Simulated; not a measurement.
This input for LaNi4B was spoiled on purpose:

```yaml
crystal:
  lattice:
    - [5.073134897631, 0.0, 0.0]
    - [-2.536567448815, 4.393463698173, 0.0]
    - [0.0, 0.0, 6.935816821]
  atoms:
    - { symbol: La, position: [0.0, 0.0, 0.5] }
    - { symbol: La, position: [0.0, 0.0, 0.0] }
    - { symbol: Ni, position: [0.5, 0.0, 0.2946136569], spin: 0.8 }
    - { symbol: Ni, position: [0.5, 0.5, 0.2946136569], spin: 0.8 }
    - { symbol: Ni, position: [0.0, 0.5, 0.2946136569], spin: 0.8 }
    - { symbol: Ni, position: [0.0, 0.5, 0.7053863431], spin: 0.8 }
    - { symbol: Ni, position: [0.5, 0.5, 0.7053863431], spin: 0.8 }
    - { symbol: Ni, position: [0.5, 0.0, 0.7053863431], spin: 0.8 }
    - { symbol: Ni, position: [0.3333333333333, 0.6666666666667, 0.0], spin: 0.8 }
    - { symbol: Ni, position: [0.6666666666667, 0.3333333333333, 0.0], spin: 0.8 }
    - { symbol: B, position: [0.3333333333333, 0.6666666666667, 0.5] }
    - { symbol: B, position: [0.6666666666667, 0.3333333333333, 0.5] }
basis:
  ecutwfc: 500
  ecutrho_ratio: 4
kpoints:
  mp_grid: { grid: [6, 6, 4] }
hamiltonian:
  xc: r2scan
scf:
  occupations: { method: gaussian, width: 0.05 }
  max_iter: 3
output:
  forces: true
  stress: true
magnetization:
  spin_polarized: true
```

Launched as:
```sh
dft run input.yaml --threads 4 --pin off --max-ram 8192MiB --backend cpu --events-out ev --progress --plain --runs-dir out
```

Task: What is wrong with it?

Result: Too few SCF iterations. Against the sound input: scf.max_iter: 3.

What the program printed:

SCF trace (energy estimate counted from the last row):
```
iteration  ΔE (eV)  density residual (eV)  M (μB)
        1  -10.508                 5.86e1   4.521
        2    2.185                 1.01e1   3.442
        3    0.000                 2.28e0   3.435
```

```
Error: did not converge after 3 iterations: dr2 = 2.28e0 (threshold 1.00e-7), under the density mixer `broyden`, which `scf.mixing.algorithm: auto` chose by the deck's other keys (type `scf.mixing.algorithm: broyden` to keep it); raise `scf.max_iter`, which need not help a stalled SCF, or adjust the mixing (`scf.mixing`) or, under a smearing, its width (`scf.occupations.width`, in either direction: another width is another result); this SCF holds its density and magnetisation to the symmetry operations that it keeps, and cannot end on a state that breaks one of them: if the state sought breaks one, re-run with `crystal.symmetry.detect: false`, without `crystal.symmetry.time_reversal: true`, on a non-collinear deck whose state breaks time reversal, with `crystal.symmetry.time_reversal: false` beside it (there exact exchange or a DFT+U term alone can polarise the run; a magnetic state wants …
```

The run ended without convergence. Cost: 5.1 s on 4 threads of AMD EPYC 9B45 (Zen 5), on a shared host, peak memory 1.5 GiB. The run before the change (r²SCAN, 500 eV, 6×6×4 mesh) gave:

| run | P (GPa) | gap on the mesh (eV) | cell moment (μB) | largest force component (eV/Å) |
| --- | --- | --- | --- | --- |
| sound | -0.1 | metal | 0.00 | 0.002 |

The two runs also differ in their start: the sound one had the moments 0.00, 0.00, 0.05, 0.05, 0.05, 0.05, 0.05, 0.05, 0.05, 0.05, 0.00, 0.00 μB typed, and went on from the state of an earlier run.

The chain of runs began from a cell as deposited in COD, expanded in volume. The relaxed cell keeps the space group but stands far from the database's in volume, proportions or bond lengths, so the results may not describe the measured structure. The database's entry of this formula in the relaxed cell's space group, P6/mmm, has axes of 5.232 × 5.232 × 7.036 Å and 13.90 Å³/atom (2005), the relaxed one 5.073 × 5.073 × 6.936 Å and 12.88.
